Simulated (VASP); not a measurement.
# ZrB (Fm-3m) in VASP: further runs

The runs below take ZrB through single point, with PBE.

Everything below comes from runs of VASP 6.6.1. Logs are shortened: lines on timing, memory, paths and dates and some standing lists are left out, and cuts for length are marked.

## Step 1: Starting point

Symmetry: Fm-3m, No. 225, cubic system. The conventional cell has a = 4.650 Å, b = 4.650 Å, c = 4.650 Å, α = 90.00°, β = 90.00°, γ = 90.00°. Zr (site symmetry m-3m) is surrounded by 6 B at 2.33 Å. Around B (site symmetry m-3m) lie 6 Zr at 2.33 Å.

## Step 2: Single point, PBE

INCAR

```
SYSTEM = ZrB
ALGO     = Normal         ! electronic algorithm
EDIFF    = 1E-7           ! SCF threshold, eV
ENCUT    = 520            ! plane-wave cutoff, eV
GGA      = PE             ! functional
ISIF     = 2              ! what is computed and relaxed
ISMEAR   = 0              ! smearing method
LASPH    = .True.         ! aspherical terms in the spheres
LCHARG   = .False.        ! write CHGCAR
LREAL    = .False.        ! projectors in reciprocal space
LWAVE    = .False.        ! write WAVECAR
NBANDS   = 14             ! bands
NELM     = 60             ! most SCF steps
PREC     = Accurate       ! precision mode
SIGMA    = 0.15           ! smearing width, eV
```

KPOINTS

```
k-points
0
Gamma
  20 20 20
  0 0 0
```

POSCAR

```
ZrB
1.0
    0.0000000000      2.3250000000      2.3250000000
    2.3250000000      0.0000000000      2.3250000000
    2.3250000000      2.3250000000      0.0000000000
Zr B
1 1
Direct
    0.0000000000      0.0000000000      0.0000000000
    0.5000000000      0.5000000000      0.5000000000
```

Potentials or basis: VASP PAW PBE potentials, release 64 (Zr_sv, B).

On the command line:

```bash
> cat potpaw_PBE.64/Zr_sv/POTCAR potpaw_PBE.64/B/POTCAR > POTCAR
> mpirun -np 1 vasp_std > vasp.out
```

OUTCAR:

```text
SYSTEM = ZrB
   EDIFF = 1E-7
   ENCUT = 520
   GGA = PE
   ISIF = 2
   ISMEAR = 0
   LASPH = .True.
   LREAL = .False.
   NELM = 60
   PREC = Accurate

 ion  position               nearest neighbor table
   1  0.000  0.000  0.000-   2 2.33   2 2.33   2 2.33   2 2.33   2 2.33   2 2.33
   2  0.500  0.500  0.500-   1 2.33   1 2.33   1 2.33   1 2.33   1 2.33   1 2.33

  LATTYP: Found a face centered cubic cell.
 ALAT       =     4.6500000000

  Lattice vectors:

 A1 = (   0.0000000000,   2.3250000000,   2.3250000000)
 A2 = (   2.3250000000,   0.0000000000,   2.3250000000)
 A3 = (   2.3250000000,   2.3250000000,   0.0000000000)

Analysis of symmetry for initial positions (statically):
=====================================================================
 Subroutine PRICEL returns:
 Original cell was already a primitive cell.

 Routine SETGRP: Setting up the symmetry group for a
 face centered cubic supercell.

 Subroutine GETGRP returns: Found 48 space group operations
 (whereof 48 operations were pure point group operations)
 out of a pool of 48 trial point group operations.

The static configuration has the point symmetry O_h .

Analysis of symmetry for dynamics (positions and initial velocities):
=====================================================================
 Subroutine PRICEL returns:
 Original cell was already a primitive cell.

 Routine SETGRP: Setting up the symmetry group for a
 face centered cubic supercell.

 Subroutine GETGRP returns: Found 48 space group operations
 (whereof 48 operations were pure point group operations)
 out of a pool of 48 trial point group operations.

The dynamic configuration has the point symmetry O_h .

 Subroutine INISYM returns: Found 48 space group operations
 (whereof 48 operations are pure point group operations),
 and found     1 'primitive' translations

----------------------------------------------------------------------------------------

                                     Primitive cell

  volume of cell :      25.1362

  direct lattice vectors                    reciprocal lattice vectors
     0.000000000  2.325000000  2.325000000    -0.215053763  0.215053763  0.215053763
     2.325000000  0.000000000  2.325000000     0.215053763 -0.215053763  0.215053763
     2.325000000  2.325000000  0.000000000     0.215053763  0.215053763 -0.215053763

  length of vectors
     3.288046533  3.288046533  3.288046533     0.372484045  0.372484045  0.372484045

  position of ions in fractional coordinates (direct lattice)
     0.000000000  0.000000000  0.000000000
     0.500000000  0.500000000  0.500000000

  ion indices of the primitive-cell ions
   primitive index   ion index
                 1           1
                 2           2

----------------------------------------------------------------------------------------

 KPOINTS: k-points

Automatic generation of k-mesh.
 Grid dimensions read from file:
 generate k-points for:   20   20   20

 Generating k-lattice:

  Cartesian coordinates                     Fractional coordinates (reciprocal lattice)
    -0.010752688  0.010752688  0.010752688     0.050000000  0.000000000  0.000000000
     0.010752688 -0.010752688  0.010752688     0.000000000  0.050000000  0.000000000
     0.010752688  0.010752688 -0.010752688     0.000000000  0.000000000  0.050000000

  Length of vectors
     0.018624202  0.018624202  0.018624202

  Shift w.r.t. Gamma in fractional coordinates (k-lattice)
     0.000000000  0.000000000  0.000000000

 Subroutine IBZKPT returns following result:
 ===========================================

 Found    256 irreducible k-points:

 Following reciprocal coordinates:
            Coordinates               Weight
  0.000000  0.000000  0.000000      1.000000
  0.050000  0.000000  0.000000      8.000000
  0.100000  0.000000  0.000000      8.000000
  0.150000  0.000000  0.000000      8.000000
  0.200000  0.000000  0.000000      8.000000
  0.250000  0.000000  0.000000      8.000000
[... 16 lines left out ...]
 -0.400000  0.050000  0.000000     24.000000
 -0.350000  0.050000  0.000000     24.000000
 [... further k-points ...]
   k-points           NKPTS =    256   k-points in BZ     NKDIM =    256   number of bands    NBANDS=     14
   number of dos      NEDOS =    301   number of ions     NIONS =      2
   total plane-waves  NPLWV =  13824
   dimension x,y,z NGX =    24 NGY =   24 NGZ =   24
   dimension x,y,z NGXF=    48 NGYF=   48 NGZF=   48
   ions per type =               1   1
   NGX,Y,Z   is equivalent  to a cutoff of  12.13, 12.13, 12.13 a.u.
   NGXF,Y,Z  is equivalent  to a cutoff of  24.27, 24.27, 24.27 a.u.
 SYSTEM =  ZrB
   PREC   = accura    normal or accurate (medium, high low for compatibility)
   ISTART =      0    job   : 0-new  1-cont  2-samecut
   ICHARG =      2    charge: 1-file 2-atom 10-const
   ISPIN  =      1    spin polarized calculation?
   LNONCOLLINEAR =      F non collinear calculations
   LSORBIT =      F    spin-orbit coupling
   LASPH  =      T    aspherical Exc in radial PAW
   ENCUT  =  520.0 eV  38.22 Ry    6.18 a.u.   6.11  6.11  6.11*2*pi/ulx,y,z
   NELM   =     60;   NELMIN=  2; NELMDL= -5     # of ELM steps
   EDIFF  = 0.1E-06   stopping-criterion for ELM
   LREAL  =      F    real-space projection
   EDIFFG = 0.1E-05   stopping-criterion for IOM
   NSW    =      0    number of steps for IOM
   IBRION =     -1    ionic relax: 0-MD 1-quasi-New 2-CG
   NFREE  =      0    steps in history (QN), initial steepest desc. (CG)
   ISIF   =      2    stress and relaxation
   ISYM   =      2    0-nonsym 1-usesym 2-fastsym
   POTIM  = 0.5000    time-step for ionic-motion
   TEBEG  =    0.0;   TEEND  =   0.0 temperature during run
   PSTRESS=    0.0 pullay stress
   NELECT =      15.0000    total number of electrons
   NUPDOWN=      -1.0000    fix difference up-down
   EMIN   =  10.00;   EMAX   =-10.00  energy-range for DOS
   EFERMI =   0.00;   METHOD = LEGACY
   ISMEAR =     0;   SIGMA  =   0.15  broadening in eV -4-tet -1-fermi 0-gaus
   EFERMI_NEDOS =   21; number of points for ismear=-14 and -15
   IALGO  =     38    algorithm
   IMIX   =      4    mixing-type and parameters
     AMIX     =   0.40;   BMIX     =  1.00
     AMIX_MAG =   1.60;   BMIX_MAG =  1.00
  volume/ion in A,a.u.               =      12.57        84.81
  Fermi-wavevector in a.u.,A,eV,Ry     =   1.378285  2.604581 25.846565  1.899669
  Thomas-Fermi vector in A             =   2.503360
   LORBIT       =      0    0 simple, 1 ext, 2 COOP (PROOUT), +10 PAW based schemes
   GGA     = PE    functional components
   LHFCALC =     F    Hartree Fock is set to
   AEXX    =    0.0000 exact exchange contribution
   IVDW    =     0    specifies the selected vdW correction
   LEPSILON=     F    determine dielectric tensor
   LRPA    =     F    only Hartree local field effects (RPA)
 non-spin polarized calculation
 Gauss-broadening in eV      SIGMA  =   0.15
  energy-cutoff  :      520.00
  volume of cell :       25.14
 maximum number of plane-waves:       700
   NGX = 13   NGY = 13   NGZ = 13

 number of electron      15.0000000 magnetization

 Free energy of the ion-electron system (eV)
  ---------------------------------------------------
  ext. energy  EPLUGINS =         0.00000000
  ---------------------------------------------------
  free energy    TOTEN  =       -15.58881150 eV

  energy without entropy =      -15.57791340  energy(sigma->0) =      -15.58336245

 E-fermi :   9.0225     XC(G=0): -12.2213

 val. band max:        9.0079293336   @ k =   0.5000   0.2500   0.0000
 cond. band min:       9.0230802705   @ k =  -0.4500   0.3000   0.0500
 fundamental gap:      0.0151509369
 Fermi energy:         9.0225464389

 k-point     1 :       0.0000    0.0000    0.0000
  band No.  band energies     occupation
      1     -37.7569      2.00000
      2     -15.4973      2.00000
      3     -15.4973      2.00000
      4     -15.4973      2.00000
      5       0.6878      2.00000
      6      10.9429      0.00000
      7      10.9429      0.00000
      8      10.9429      0.00000
      9      12.7207      0.00000
     10      12.7207      0.00000
     11      12.8347      0.00000
     12      12.8347      0.00000
     13      12.8347      0.00000
     14      20.1617      0.00000

 k-point     2 :       0.0500    0.0000    0.0000
  band No.  band energies     occupation
      1     -37.7540      2.00000
      2     -15.5227      2.00000
      3     -15.4997      2.00000
      4     -15.4997      2.00000
      5       0.7570      2.00000
      6      10.7124      0.00000
      7      10.9228      0.00000
      8      10.9228      0.00000
      9      11.9746      0.00000
     10      11.9746      0.00000
     11      12.9603      0.00000
     12      13.7361      0.00000
     13      13.7361      0.00000
     14      20.3330      0.00000

 k-point     3 :       0.1000    0.0000    0.0000
  band No.  band energies     occupation
      1     -37.7455      2.00000
      2     -15.5956      2.00000
      3     -15.5064      2.00000
      4     -15.5064      2.00000
      5       0.9600      2.00000
      6      10.1735      0.00000
      7      10.6406      0.00000
      8      10.6406      0.00000
      9      11.6168      0.00000
     10      11.6168      0.00000
     11      13.2079      0.00000
     12      14.7785      0.00000
     13      14.7785      0.00000
     14      20.8227      0.00000
[... 324 lines left out ...]
 k-point    23 :      -0.4000    0.0500    0.0000
  band No.  band energies     occupation
      1     -37.6434      2.00000
      2     -16.3854      2.00000
      3     -15.6098      2.00000
      4     -15.5812      2.00000
      5       4.1393      2.00000
      6       6.0522      2.00000
      7       7.7302      2.00000
      8       7.8545      2.00000
      9      14.1863      0.00000
     10      14.4769      0.00000
     11      15.5781      0.00000
     12      18.6691      0.00000
     13      20.9550      0.00000
     14      22.0780      0.00000

 k-point    24 :      -0.3500    0.0500    0.0000
  band No.  band energies     occupation
      1     -37.6552      2.00000
      2     -16.2986      2.00000
      3     -15.6041      2.00000
      4     -15.5680      2.00000
      5       3.5690      2.00000
      6       6.6220      2.00000
      7       7.9168      2.00000
      8       8.0889      2.00000
      9      13.6312      0.00000
     10      14.0582      0.00000
     11      15.0540      0.00000
     12      19.7159      0.00000
     13      20.1022      0.00000
     14      21.3237      0.00000

 [... further k-points ...]

------------------------ aborting loop because EDIFF is reached ----------------------------------------

  FORCE on cell =-STRESS in cart. coord.  units (eV):
  Direction    XX          YY          ZZ          XY          YZ          ZX
  --------------------------------------------------------------------------------------
  -------------------------------------------------------------------------------------
  Total        5.4868788      5.4868788      5.4868788     -0.0000000      0.0000000     -0.0000000
  in kB      349.7333801    349.7333801    349.7333801     -0.0000000      0.0000000     -0.0000000
  external PRESSURE =     349.7333801 kB  Pullay stress =       0.0000000 kB

 VOLUME and BASIS-vectors are now :
 -----------------------------------------------------------------------------
  energy-cutoff  :      520.00
  volume of cell :       25.14
      direct lattice vectors                 reciprocal lattice vectors
     0.000000000  2.325000000  2.325000000    -0.215053763  0.215053763  0.215053763
     2.325000000  0.000000000  2.325000000     0.215053763 -0.215053763  0.215053763
     2.325000000  2.325000000  0.000000000     0.215053763  0.215053763 -0.215053763

 POSITION                                       TOTAL-FORCE (eV/Angst)
 -----------------------------------------------------------------------------------
      0.00000      0.00000      0.00000         0.000000     -0.000000     -0.000000
      2.32500      2.32500      2.32500        -0.000000      0.000000      0.000000
 -----------------------------------------------------------------------------------
    total drift:                                0.000000     -0.000000     -0.000000

  FREE ENERGIE OF THE ION-ELECTRON SYSTEM (eV)
  ---------------------------------------------------
  free  energy   TOTEN  =       -15.5888114987 eV

  energy  without entropy=      -15.5779133968  energy(sigma->0) =      -15.58336245
```

It took 50 s on 1 thread of Intel Xeon Platinum 8559C (Emerald Rapids), shared host; peak memory 0.21 GiB.

What came out:

* Free energy: -15.5888 eV
* Pressure: 35.0 GPa
* Band gap on the k mesh: none (metal or under the smearing width)

Caveat: the pressure on the cell as given is tens of GPa.

## Step 3: Single point, PBE

INCAR

```
SYSTEM = ZrB
PREC = Accurate ; ENCUT = 520
EDIFF = 1E-7 ; ISMEAR = 0
SIGMA = 0.15 ; LREAL = .False.
LASPH = .True. ; NELM = 80
ALGO = Normal ; ISIF = 2
LWAVE = .False. ; LCHARG = .False.
GGA = PE ; NBANDS = 14
```

KPOINTS

```
regular mesh
0
Gamma
  18 18 18
  0 0 0
```

POSCAR is that of step 2.

Potentials or basis: VASP PAW PBE potentials, release 64 (Zr_sv, B).

On the command line:

```bash
> cat potpaw_PBE.64/Zr_sv/POTCAR potpaw_PBE.64/B/POTCAR > POTCAR
> mpirun -np 1 vasp_std > vasp.out
```

Wall time 27 s (1 thread of Intel Xeon Platinum 8559C (Emerald Rapids), shared host); peak memory 0.19 GiB.

The run converged. Its results:

```yaml
Free_energy: -15.5884 eV
Pressure: 35.0 GPa
Band_gap_on_the_k_mesh: none (metal or under the smearing width)
```

Levels at points of the mesh, in eV from the Fermi level:
```
           k point  band 4  band 5  band 6  band 7  band 8  band 9  band 10  band 11  band 12  band 13
(0.00, 0.00, 0.00)  -24.51   -8.32    1.93    1.93    1.93    3.71     3.71     3.82     3.82     3.82
(0.50, 0.00, 0.00)  -24.60   -4.19   -3.60   -1.41   -1.41    5.78     5.78     7.38     8.26    13.40
(0.50, 0.50, 0.00)  -24.84   -6.49   -1.12   -0.29    2.55    2.55     5.48     6.94     6.94    10.68
```

Caveat: the pressure on the cell as given is tens of GPa.
